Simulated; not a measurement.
## All-electron card of YOF

```
Y O F
1.0
     1.89850    1.09610    6.29667
    -1.89850    1.09610    6.29667
     0.00000   -2.19220    6.29667
Y O F
2 2 2
Direct
  0.24120 0.24120 0.24120
  0.75880 0.75880 0.75880
  0.11700 0.11700 0.11700
  0.88300 0.88300 0.88300
  0.37200 0.37200 0.37200
  0.62800 0.62800 0.62800
```

Atoms are numbered in the order listed.

The geometry is COD entry 2106385, unchecked; take it as a test cell.

Levels of theory: DFT, PBE, all-electron LAPW, scalar-relativistic; DFT, PBE, PAW with the program's default frozen-core files, scalar-relativistic.

For LAPW: a Γ-centred 8×8×8 k mesh, Fermi–Dirac smearing of 0.01 eV, basis error target 1 meV/atom, no spin polarisation. PAW takes a cutoff of 420 eV at this cell. The runs share mesh, smearing and spin set-up. Values come from LAPW unless marked.

- Pressure at this cell: 3.34 GPa
- Löwdin charges (with 0.14 e of the cell spilling out of the atomic basis, so their sizes and signs hang on that basis): Y1 1.21, O3 -0.68, F5 -0.46 e
- Band gap: 4.91 eV, direct at S0 (0.343, -0.343, 0)
- Volume per atom: 13.10 Å³

Bader charges (from the PAW run): what does the calculation give?

Y1 +2.23, O3 -1.39, F5 -0.83 e.

Predict this quantity. Stress xx, yy, zz (compression positive).

4.52, 4.52, 0.97 GPa.

Give the computed value. Largest force.

0.999 eV/Å on O4.

Of two timed runs behind this (inputs of 6 atoms), the shorter needed 24 s of wall time and the longer 60 s, on 2 threads of AMD EPYC 7R13 (Zen 3). Launch command: `dft run input.yaml --threads 2 --pin off --max-ram 6144MiB --backend cpu --events-out ev --progress --plain --runs-dir out`. The hosts were shared, so the times are rough. The program was a development build.
